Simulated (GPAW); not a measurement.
The system is Li3ClO.

```
Cl O Li
1.0
     3.90834    0.00000    0.00000
     0.00000    3.90834    0.00000
     0.00000    0.00000    3.90834
Cl O Li
1 1 3
Direct
  0.00000 0.00000 0.00000
  0.50000 0.50000 0.50000
  0.50000 0.50000 0.00000
  0.50000 0.00000 0.50000
  0.00000 0.50000 0.50000
```

The cell comes from a database or a generator and needn't be the stable form of this composition.

- Program: GPAW 26.7.0
- Task: single point
- Functional: PBE
- Potentials or basis: GPAW PAW data sets (gpaw-data 1.2.1)
- Cutoff: 800 eV
- Basis: pw
- k mesh: 7 × 7 × 7
- Occupations: fermi-dirac, width 0.05 eV
- Spin: no spin polarisation

On this cell: pressure 0.3 GPa; largest force zero by symmetry; band gap on the k mesh 4.76 eV, indirect (least direct gap 4.99 eV).

The same run follows on a disturbed copy (atoms moved at random, drawn with an rms of 0.05 Å):

```
Cl O Li
1.0
     3.90834    0.00000    0.00000
     0.00000    3.90834    0.00000
     0.00000    0.00000    3.90834
Cl O Li
1 1 3
Direct
  0.01285 0.00968 0.00348
  0.50297 0.50772 0.49848
  0.49611 0.49759 0.99103
  0.50207 0.00207 0.49335
  0.99412 0.49942 0.49476
```

Q: What does the disturbed cell give?

A: The energy moves by +1.7 meV/atom; pressure 0.4 GPa; largest force 0.194 eV/Å; band gap on the k mesh 4.76 eV, indirect (least direct gap 5.00 eV).

Forces in eV/Å, atoms in the order of the input:
```
Cl  -0.071  0.002 -0.033
O   -0.072 -0.132 -0.097
Li  -0.010  0.040  0.147
Li  -0.037  0.058 -0.005
Li   0.191  0.032 -0.012
```

Caveats: an odd mesh through Γ misses points on the zone boundary, where band edges often lie.

Time and hardware: of two timed runs behind this (PBE single point; inputs of 5 atoms), the shorter took 22 s of wall time and the longer 2.7 min, on one thread of Arm Neoverse V2. The hosts were shared, so the times are rough.
